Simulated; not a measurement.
# Infrared modes and screening in LiNbO2 (P6_3/mmc)

Perturbation theory with PBEsol on the PBEsol cell, ground state and force constants on a 9×9×2 mesh. The values are computed, spin-unpolarised, and not measurements.

The symmetry is P6_3/mmc (No. 194, hexagonal); conventional cell a = 2.892 Å, c = 10.393 Å, 9.41 Å³ an atom. Li is surrounded by 6 O at 2.11 Å; Nb is surrounded by 6 O at 2.13 Å and 6 Nb at 2.89 Å; O is surrounded by 3 Li at 2.11 Å and 3 Nb at 2.13 Å.

```xyz
8
Lattice="2.8921 0.0000 0.0000 -1.4461 2.5047 0.0000 0.0000 0.0000 10.3930" Properties=species:S:1:pos:R:3 pbc="T T T"
Li    0.0000    0.0000    0.0000
Li    0.0000    0.0000    5.1965
Nb    0.0000    1.6698    7.7948
Nb    1.4461    0.8349    2.5983
O     0.0000    1.6698    1.2823
O     0.0000    1.6698    3.9142
O     1.4461    0.8349    6.4789
O     1.4461    0.8349    9.1107
```

Optical modes without the longitudinal term:

| ω (cm⁻¹) | degeneracy | IR intensity, summed over the level ((D/Å)²/amu) |
| --- | --- | --- |
| 70 | 2 | 0.00 |
| 142 | 1 | 0.00 |
| 218 | 2 | 0.00 |
| 227 | 2 | 12.48 |
| 407 | 1 | 27.86 |
| 416 | 2 | 0.00 |
| 420 | 2 | 0.00 |
| 451 | 2 | 48.83 |
| 454 | 2 | 0.00 |
| 493 | 1 | 0.00 |
| 627 | 1 | 7.25 |
| 630 | 1 | 0.00 |
| 676 | 1 | 0.00 |
| 704 | 1 | 0.00 |

All optical modes at Γ are real, from 70 to 704 cm⁻¹ without the longitudinal term; this says nothing of other wave vectors. With the long-range field the highest mode reaches 720 cm⁻¹. The program warns that the force constants, and all that is formed from them, aren't settled on this k mesh. Of the real levels 4 are infrared active, the strongest at 451 cm⁻¹.

ε∞: 10.89 along x and y, 3.86 along z. With the ions relaxed, ε⁰ is 17.7 along x and y, 9.2 along z. Born charges, averaged over directions: Li +1.32, Nb +2.15, O -1.74 e.

For comparison, on the r2SCAN cell the mean ε∞ is 8.26 with r2SCAN (ground state on 9×9×2; least gap 1.84 eV), 8.59 with PBE (ground state on 9×9×2; least gap 1.66 eV).

Spin-orbit coupling is left out.

Time and hardware: 8 timed runs behind this needed 2.8 to 65 s of wall time each (median 12 s), on 4 threads of Intel Xeon 6975P-C (Granite Rapids). Among them: PBE band structure (8 atoms), 2.8 s; r2SCAN single point (8 atoms), 4.2 s; PBE relaxation (8 atoms), 8.6 s; PBEsol relaxation (8 atoms), 10 s; r2SCAN relaxation (8 atoms), 13 s; PBEsol phonon run, 52 s. Launch command: `dft run input.yaml --threads 4 --pin off --max-ram 7372MiB --backend cpu --events-out ev --progress --plain --runs-dir out`. Each time covers all that its run computed. The hosts were shared with other jobs. The program was a development build.
